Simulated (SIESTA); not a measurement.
The system is Al2Ru.

```
Ru Al
1.0
    -1.56042    1.56042    4.22181
     1.56042   -1.56042    4.22181
     1.56042    1.56042   -4.22181
Ru Al
1 2
Direct
  0.00000 0.00000 0.00000
  0.34080 0.34080 0.00000
  0.65920 0.65920 0.00000
```

The cell comes from a database or a generator and needn't be the stable form of this composition.

| Item | Value |
| --- | --- |
| Program | SIESTA 5.4.2 |
| Task | single point |
| Functional | PBE |
| Potentials or basis | PseudoDojo 0.4 standard (PBE files) |
| Basis | DZP (energy shift 0.003 Ry; two zetas on semicore shells) |
| Grid cutoff | 800 Ry |
| Energy shift | 0.003 Ry |
| k mesh | 12 × 12 × 12 |
| Occupations | fermi-dirac, width 0.05 eV |
| Spin | no spin polarisation |

On this cell: pressure 5.2 GPa; largest force 0.156 eV/Å; band gap on the k mesh none (metal or under the smearing width).

The same run follows on a disturbed copy (atoms moved at random, drawn with an rms of 0.05 Å):

```
CELL_PARAMETERS angstrom
-1.56042 1.56042 4.22181
1.56042 -1.56042 4.22181
1.56042 1.56042 -4.22181
ATOMIC_POSITIONS crystal
Ru 0.01481 0.00199 0.00329
Al 0.33971 0.33851 0.99676
Al 0.65565 0.64251 0.98224
```

Question: What changes?

Answer: The energy (extrapolated to zero smearing) moves by +10.3 meV/atom; pressure 5.7 GPa; largest force 0.680 eV/Å; band gap on the k mesh none (metal or under the smearing width).

Forces in eV/Å, atoms in the order of the input:
```
Ru  -0.161 -0.309 -0.584
Al  -0.164  0.107  0.031
Al   0.326  0.201  0.553
```

Stress tensor (GPa, compression positive):
```
5.65 0.09 0.14
0.09 5.68 0.19
0.14 0.19 5.69
```

Caveats: the basis of atomic orbitals isn't converged, which shifts pressures, moduli and gaps.

Timing: of two timed runs behind this (PBE single point; inputs of 3 atoms), the shorter took 7.3 min of wall time and the longer 7.7 min, on one thread of Arm Neoverse V1. Launch command: `siesta < Al2Ru.fdf > Al2Ru.out 2>&1`. The hosts were shared with other jobs, which can slow a run.
